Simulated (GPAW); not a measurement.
# TaRu (P4/mmm) in GPAW: further runs

One crystal, TaRu, is run at these levels: LDA; tasks: energy-loss spectrum, eps q.

All numbers are computed with GPAW 26.7.0; they aren't measurements. Logs are shortened: lines on timing, memory, paths and dates and some standing lists are left out, and cuts for length are marked. The log counts tension as positive stress, the text compression.

## (1) Starting point

It takes space group P4/mmm (No. 123, tetragonal). The conventional cell has a = 3.053 Å, b = 3.053 Å, c = 3.389 Å, α = 90.00°, β = 90.00°, γ = 90.00°. Ta (site symmetry 4/mmm) has 8 Ru at 2.74 Å and 4 Ta at 3.05 Å as nearest neighbours. Around Ru (site symmetry 4/mmm) lie 8 Ta at 2.74 Å and 4 Ru at 3.05 Å.

## (2) Energy-loss spectrum, LDA

The input, run.py:

```python
import numpy as np
from ase.dft.bandgap import bandgap
from ase.io import read, write
from gpaw import GPAW, PW
from gpaw.response.df import DielectricFunction

atoms = read('TaRu.cif')

calc = GPAW(mode=PW(400),
            xc='LDA',
            kpts={'size': (7, 7, 6), 'gamma': True},
            occupations={'name': 'fermi-dirac', 'width': 0.05},
            nbands=28,
            convergence={'density': 1e-06},
            maxiter=150,
            txt='gpaw.txt')
atoms.calc = calc
energy = atoms.get_potential_energy()
calc.write('gs.gpw')
write('result.traj', atoms)
print(f'Energy: {energy:.6f} eV')
print('Fermi level:', round(calc.get_fermi_level(), 4), 'eV')
print(f'Gap: {bandgap(calc)[0]:.4f} eV, direct: {bandgap(calc, direct=True)[0]:.4f} eV')

dense = calc.fixed_density(kpts={'size': (12, 12, 11), 'gamma': True},
                           nbands=77, convergence={'bands': 71, 'eigenstates': 1e-7},
                           update_fermi_level=True, txt='dense.txt')
dense.write('dense.gpw', mode='all')

df = DielectricFunction('dense.gpw', frequencies={'type': 'nonlinear', 'domega0': 0.1, 'omega2': 10},
                        eta=0.3, ecut=40, nbands=71, txt='df.txt')
for i, q_c in enumerate([[0.0, 0.0, 0.1818181818], [0.0, 0.0, 0.2727272727]]):
    eels0, eels = df.get_eels_spectrum(xc='RPA', q_c=q_c, filename=f'eels_{i}.csv')
    q = np.linalg.norm(2 * np.pi * np.array(q_c) @ atoms.cell.reciprocal())
    w = df.get_frequencies()
    print(f'|q| = {q:.4f} 1/A: loss peak at {w[eels[w < 45].argmax()]:.3f} eV (below 45 eV)')
```

The input, TaRu.cif:

```cif
data_TaRu
_cell_length_a 3.05300000
_cell_length_b 3.05300000
_cell_length_c 3.38900000
_cell_angle_alpha 90.00000000
_cell_angle_beta 90.00000000
_cell_angle_gamma 90.00000000
_space_group_name_H-M_alt 'P4/mmm'
_space_group_name_Hall '-P 4 2'
_space_group_IT_number 123
loop_
_space_group_symop_operation_xyz
'x,y,z'
'-x,-y,-z'
'-y,x,z'
'y,-x,-z'
'-x,-y,z'
'x,y,-z'
'y,-x,z'
'-y,x,-z'
'x,-y,-z'
'-x,y,z'
'-y,-x,-z'
'y,x,z'
'-x,y,-z'
'x,-y,z'
'y,x,-z'
'-y,-x,z'
loop_
_atom_site_label
_atom_site_type_symbol
_atom_site_symmetry_multiplicity
_atom_site_Wyckoff_symbol
_atom_site_fract_x
_atom_site_fract_y
_atom_site_fract_z
_atom_site_occupancy
Ta1 Ta 1 d 0.5000000000 0.5000000000 0.5000000000 1
Ru1 Ru 1 a 0.0000000000 0.0000000000 0.0000000000 1
```

Potentials or basis: the program's PAW data sets (release 1.2.1) made for this functional, pw.

Started as:

```
OMP_NUM_THREADS=1 python run.py
```

gpaw.txt:

```text
__  _  _
 | _ |_)|_||  |
 |__||  | ||/\| - 26.7.0

Input parameters:
  mode=PW(ecut=400.0),
  convergence={'density': 1e-06},
  kpts=MonkhorstPack(size=(7, 7, 6), gamma=True),
  maxiter=150,
  nbands=28,
  occupations=Occupations(name='fermi-dirac', width=0.05),
  xc=XC(name='LDA')

Diagonalizing LCAO Hamiltonian
Converting LCAO to pw mode
   .-------.
  /|       |
 * |       |
 | |  Ta   |
 | .-------.
 |/       /
 Ru------*

Atoms  # Å, Bohr magnetons
|   | symbol |        x |        y |        z |    initial magnetic moments |
|---|--------|----------|----------|----------|-----------------------------|
| 0 |     Ta | 1.526500 | 1.526500 | 1.694500 | ( 0.0000,  0.0000,  0.0000) |
| 1 |     Ru | 0.000000 | 0.000000 | 0.000000 | ( 0.0000,  0.0000,  0.0000) |

Unit cell  # Å
| periodic |        x |        y |        z |  lengths |    angles |
|----------|----------|----------|----------|----------|-----------|
|      yes | 3.053000 | 0.000000 | 0.000000 | 3.053000 | 90.000000 |
|      yes | 0.000000 | 3.053000 | 0.000000 | 3.053000 | 90.000000 |
|      yes | 0.000000 | 0.000000 | 3.389000 | 3.389000 | 90.000000 |

Number of symmetries: 16
Symmetry operations  # r_c * U_cc + t_c -> r_c
|    | kind |            matrix            |
|----|------|------------------------------|
|  0 |  E   |  1, 0, 0,  0, 1, 0,  0, 0, 1 |
|  1 |  σ   |  1, 0, 0,  0, 1, 0,  0, 0,-1 |
|  2 |  σ   |  1, 0, 0,  0,-1, 0,  0, 0, 1 |
|  3 |  C2  |  1, 0, 0,  0,-1, 0,  0, 0,-1 |
|  4 |  σ   |  0, 1, 0,  1, 0, 0,  0, 0, 1 |
|  5 |  C2  |  0, 1, 0,  1, 0, 0,  0, 0,-1 |
|  6 |  C4  |  0, 1, 0, -1, 0, 0,  0, 0, 1 |
|  7 |  S4  |  0, 1, 0, -1, 0, 0,  0, 0,-1 |
|  8 |  C4  |  0,-1, 0,  1, 0, 0,  0, 0, 1 |
|  9 |  S4  |  0,-1, 0,  1, 0, 0,  0, 0,-1 |
| 10 |  σ   |  0,-1, 0, -1, 0, 0,  0, 0, 1 |
| 11 |  C2  |  0,-1, 0, -1, 0, 0,  0, 0,-1 |
| 12 |  σ   | -1, 0, 0,  0, 1, 0,  0, 0, 1 |
| 13 |  C2  | -1, 0, 0,  0, 1, 0,  0, 0,-1 |
| 14 |  C2  | -1, 0, 0,  0,-1, 0,  0, 0, 1 |
| 15 |  i   | -1, 0, 0,  0,-1, 0,  0, 0,-1 |

BZ-sampling:
  Number of BZ points: 294
  Number of IBZ points: 40

  Monkhorst-Pack size: [7, 7, 6]
  Monkhorst-Pack shift: [0.0, 0.0, 0.08333333333333333]

K-points  # in reciprocal-cell coordinates
|     |                                coordinates |     weight |
|-----|--------------------------------------------|------------|
|   0 | (  0.00000000,   0.00000000,   0.00000000) | 0.00340136 |
|   1 | (  0.00000000,   0.00000000,   0.16666667) | 0.00680272 |
|   2 | (  0.00000000,   0.00000000,   0.33333333) | 0.00680272 |
|   3 | (  0.00000000,   0.00000000,   0.50000000) | 0.00340136 |
|   4 | (  0.14285714,   0.00000000,   0.00000000) | 0.01360544 |
|   5 | (  0.14285714,   0.00000000,   0.16666667) | 0.02721088 |
|   6 | (  0.14285714,   0.00000000,   0.33333333) | 0.02721088 |
|   7 | (  0.14285714,   0.00000000,   0.50000000) | 0.01360544 |
|   8 | (  0.14285714,   0.14285714,   0.00000000) | 0.01360544 |
|   9 | (  0.14285714,   0.14285714,   0.16666667) | 0.02721088 |
| ... |                                            |            |
|  39 | (  0.42857143,   0.42857143,   0.50000000) | 0.01360544 |

Plane wave coefficients: 585
Cutoff: 400.0 eV

Spin-components: 1 (collinear spins)
Bands:           28
Projectors:      12
Spin-degeneracy: 2
Datatype:        complex128

Parallelization:
  kpt:    1
  domain: 1
  band:   1

Density:
  Valence electrons: 29.0
  Components: 1
  Grid points: [15 15 16]
  Charge: 0.0  # |e|

Potential:
  Grid points: [15 15 16]

species:
  Ta:
    name:    Tantalum
    Z:       73.0
    valence: 13
    core:    60
    charge:  0.0  # [|e|]
    compensation charges:
      type: gauss
      rc: 0.42  # [Å]
      lmax: 2
    cutoffs:
      filter: 2.36  # [Å]
      core: 3.45  # [Å]
    projectors
    | kind |    occ | energy [eV] | rcut [Å] |
    |------|--------|-------------|----------|
    |   5s |  2.000 |     -72.979 |    1.365 |
    |   6s |  2.000 |      -5.599 |    1.365 |
    |   5p |  6.000 |     -39.590 |    1.349 |
    |   6p |  0.000 |      -1.483 |    1.349 |
    |   5d |  3.000 |      -3.794 |    1.307 |
    |    d |        |      23.417 |    1.307 |

    Using partial waves for Ta as LCAO basis

  Ru:
    name:    Ruthenium
    Z:       44.0
    valence: 16
    core:    28
    charge:  0.0  # [|e|]
    compensation charges:
      type: gauss
      rc: 0.39  # [Å]
      lmax: 2
    cutoffs:
      filter: 2.16  # [Å]
      core: 1.30  # [Å]
    projectors
    | kind |    occ | energy [eV] | rcut [Å] |
    |------|--------|-------------|----------|
    |   4s |  2.000 |     -76.385 |    1.281 |
    |   5s |  1.000 |      -4.507 |    1.281 |
    |   4p |  6.000 |     -46.536 |    1.286 |
    |   5p |  0.000 |      -1.033 |    1.286 |
    |   4d |  7.000 |      -5.402 |    1.254 |
    |    d |        |      21.810 |    1.254 |

    Using partial waves for Ru as LCAO basis

Reference energy: -547045.734537  # eV

eigensolver:
  PPCG
  Converge bands: occupied
  niter=2

density mixing:
  MSR1-Mixer
  Pratt-step length: 0.05
  Maximum mixing coefficient: 0.75
  Old densities: 10
  SVD Regularization: 0.005
  Good broyden scale: 1.0
  Trust region scale: 1.0
  Backstep threshold: 4.0
  History deletion threshold: 6.0
  Fourier metric: weight=20.0, sigma=0.015

occupation numbers:
  Fermi-Dirac:
    width: 0.0500  # eV

poisson solver:
  ecut: 3200.0  # eV

xc functional:
  name: None

convergence criteria:
- Maximum integral of absolute [dens]ity change: 1e-06 electrons / valence electron
- Maximum [total energy] change in last 3 cyles: 0.0005 eV / valence electron
- Maximum integral of absolute [eigenst]ate change: 4e-08 eV^2 / valence electron
maximum number of iterations: 150

SCF iterations
|iter     | |      energy | eigst |  dens |
|---------|-|-------------|-------|-------|
|iter:   1| |  -23.666989 | -0.00 |       |
|iter:   2| |  -23.231734 | -2.72 | -1.09 |
|iter:   3| |  -22.522447 | -2.14 | -1.17 |
|iter:   4| |  -22.350470 | -2.38 | -1.48 |
|iter:   5| |  -22.348375 | -4.20 | -2.13 |
|iter:   6| |  -22.348264c| -4.54 | -2.41 |
|iter:   7| |  -22.348274c| -6.74 | -3.71 |
|iter:   8| |  -22.348277c| -7.80c| -4.07 |
|iter:   9| |  -22.348277c| -7.66c| -4.66 |
|iter:  10| |  -22.348277c| -8.76c| -5.69 |
|iter:  11| |  -22.348277c| -9.55c| -6.28c|

Converged in 11 steps
Energy contributions relative to reference atoms: (reference = -547045.734537)

Energy contributions:
  Kinetic:           0.878318
  Coulomb:          -5.830482
  Zero:             -0.457778
  External:          0.000000
  Xc:              -16.931502
  Entropy:          -0.013665
  Spinorbit:         0.000000
  ----------------------------
  Free energy:     -22.355110
  Extrapolated:    -22.348277

dipole moment: (-10.705927, -10.705927, -11.884175)  # |e|*Ang

Fermi level: 12.930
Eigenvalues  # (at kpt = [0.000, 0.000, 0.000])
| band index |      eig [eV] | occ [0-2] |
|------------|---------------|-----------|
|          0 |       -59.875 |     2.000 |
|        ... |               |           |
|          6 |       -21.813 |     2.000 |
|          7 |       -21.813 |     2.000 |
|          8 |         4.275 |     2.000 |
|          9 |         7.062 |     2.000 |
|         10 |         7.293 |     2.000 |
|         11 |        10.536 |     2.000 |
[... 8 lines left out ...]
|         20 |        22.264 |     0.000 |
|         21 |        22.264 |     0.000 |
|        ... |               |           |
|         27 |        34.095 |     0.000 |

No gap
No difference between direct/indirect transitions
# Writing to gs.gpw (mode='')
```

Wall time 4.1 min (1 thread of Arm Neoverse V1, shared host); peak memory 0.43 GiB.

What came out:

| Quantity | Value |
| --- | --- |
| Free energy | -22.3551 eV |
| Band gap on the k mesh | none (metal or under the smearing width) |

Caveat: the highest transitions drop out of the frequency grid; the Lanczos chain is short for so many electrons, so humps in the spectrum may be artefacts. The run has no spin-orbit coupling, so splittings on Ta are missing.

## (3) Eps q, LDA

The input, run.py:

```python
import numpy as np
from ase.dft.bandgap import bandgap
from ase.io import read, write
from gpaw import GPAW, PW
from gpaw.response.df import DielectricFunction

atoms = read('TaRu.cif')

calc = GPAW(mode=PW(400),
            xc='LDA',
            kpts={'size': (7, 7, 6), 'gamma': True},
            occupations={'name': 'fermi-dirac', 'width': 0.05},
            nbands=28,
            convergence={'density': 1e-06},
            maxiter=150,
            txt='gpaw.txt')
atoms.calc = calc
energy = atoms.get_potential_energy()
calc.write('gs.gpw')
write('result.traj', atoms)
print(f'Energy: {energy:.6f} eV')
print('Fermi level:', round(calc.get_fermi_level(), 4), 'eV')
print(f'Gap: {bandgap(calc)[0]:.4f} eV, direct: {bandgap(calc, direct=True)[0]:.4f} eV')

dense = calc.fixed_density(kpts={'size': (12, 12, 11), 'gamma': True},
                           nbands=41, convergence={'bands': 35, 'eigenstates': 1e-7},
                           update_fermi_level=True, txt='dense.txt')
dense.write('dense.gpw', mode='all')

df = DielectricFunction('dense.gpw', frequencies=np.array([0.0]), hilbert=False, eta=0.001,
                        ecut=50, nbands=35, txt='df.txt')
for q_c in [[0.0833333333, 0.0833333333, 0.0909090909], [0.1666666667, 0.1666666667, 0.1818181818], [0.25, 0.25, 0.2727272727], [0.4166666667, 0.4166666667, 0.4545454545], [0.6666666667, 0.6666666667, 0.7272727273], [0.8333333333, 0.8333333333, 0.9090909091], [0.0833333333, 0.0833333333, 0.0], [0.1666666667, 0.1666666667, 0.0], [0.25, 0.25, 0.0], [0.3333333333, 0.3333333333, 0.0], [0.5, 0.5, 0.0], [0.75, 0.75, 0.0], [0.9166666667, 0.9166666667, 0.0]]:
    e0, e = df.get_dielectric_function(xc='ALDA', q_c=q_c, filename=None)
    q = np.linalg.norm(2 * np.pi * np.array(q_c) @ atoms.cell.reciprocal())
    print(q_c, f'|q| = {q:.4f} 1/A: eps {e0[0].real:.4f} without, {e[0].real:.4f} with local fields')
```

TaRu.cif is that of step 2.

Potentials or basis: the program's PAW data sets (release 1.2.1) made for this functional, pw.

Started as:

```
OMP_NUM_THREADS=1 python run.py
```

gpaw.txt:

```text
__  _  _
 | _ |_)|_||  |
 |__||  | ||/\| - 26.7.0

Input parameters:
  mode=PW(ecut=400.0),
  convergence={'density': 1e-06},
  kpts=MonkhorstPack(size=(7, 7, 6), gamma=True),
  maxiter=150,
  nbands=28,
  occupations=Occupations(name='fermi-dirac', width=0.05),
  xc=XC(name='LDA')

Diagonalizing LCAO Hamiltonian
Converting LCAO to pw mode
   .-------.
  /|       |
 * |       |
 | |  Ta   |
 | .-------.
 |/       /
 Ru------*

Atoms  # Å, Bohr magnetons
|   | symbol |        x |        y |        z |    initial magnetic moments |
|---|--------|----------|----------|----------|-----------------------------|
| 0 |     Ta | 1.526500 | 1.526500 | 1.694500 | ( 0.0000,  0.0000,  0.0000) |
| 1 |     Ru | 0.000000 | 0.000000 | 0.000000 | ( 0.0000,  0.0000,  0.0000) |

[... 158 lines left out ...]
maximum number of iterations: 150

SCF iterations
|iter     | |      energy | eigst |  dens |
|---------|-|-------------|-------|-------|
|iter:   1| |  -23.666989 | -0.00 |       |
|iter:   2| |  -23.231734 | -2.72 | -1.09 |
|iter:   3| |  -22.522447 | -2.14 | -1.17 |
|iter:   4| |  -22.350470 | -2.38 | -1.48 |
|iter:   5| |  -22.348375 | -4.20 | -2.13 |
|iter:   6| |  -22.348264c| -4.54 | -2.41 |
|iter:   7| |  -22.348274c| -6.74 | -3.71 |
|iter:   8| |  -22.348277c| -7.80c| -4.07 |
|iter:   9| |  -22.348277c| -7.66c| -4.66 |
|iter:  10| |  -22.348277c| -8.76c| -5.69 |
|iter:  11| |  -22.348277c| -9.55c| -6.28c|

Converged in 11 steps
Energy contributions relative to reference atoms: (reference = -547045.734537)

Energy contributions:
  Kinetic:           0.878318
  Coulomb:          -5.830482
  Zero:             -0.457778
  External:          0.000000
  Xc:              -16.931502
  Entropy:          -0.013665
  Spinorbit:         0.000000
  ----------------------------
  Free energy:     -22.355110
  Extrapolated:    -22.348277

dipole moment: (-10.705927, -10.705927, -11.884175)  # |e|*Ang

Fermi level: 12.930
Eigenvalues  # (at kpt = [0.000, 0.000, 0.000])
| band index |      eig [eV] | occ [0-2] |
|------------|---------------|-----------|
|          0 |       -59.875 |     2.000 |
|        ... |               |           |
|          6 |       -21.813 |     2.000 |
|          7 |       -21.813 |     2.000 |
|          8 |         4.275 |     2.000 |
|          9 |         7.062 |     2.000 |
|         10 |         7.293 |     2.000 |
|         11 |        10.536 |     2.000 |
[... 8 lines left out ...]
|         20 |        22.264 |     0.000 |
|         21 |        22.264 |     0.000 |
|        ... |               |           |
|         27 |        34.095 |     0.000 |

No gap
No difference between direct/indirect transitions
# Writing to gs.gpw (mode='')
```

It took 5 min on 1 thread of Arm Neoverse V1, shared host; peak memory 0.6 GiB.

What came out:

```
Free energy            : -22.3551 eV
Band gap on the k mesh : none (metal or under the smearing width)
```

The run has no spin-orbit coupling, so splittings on Ta are missing.
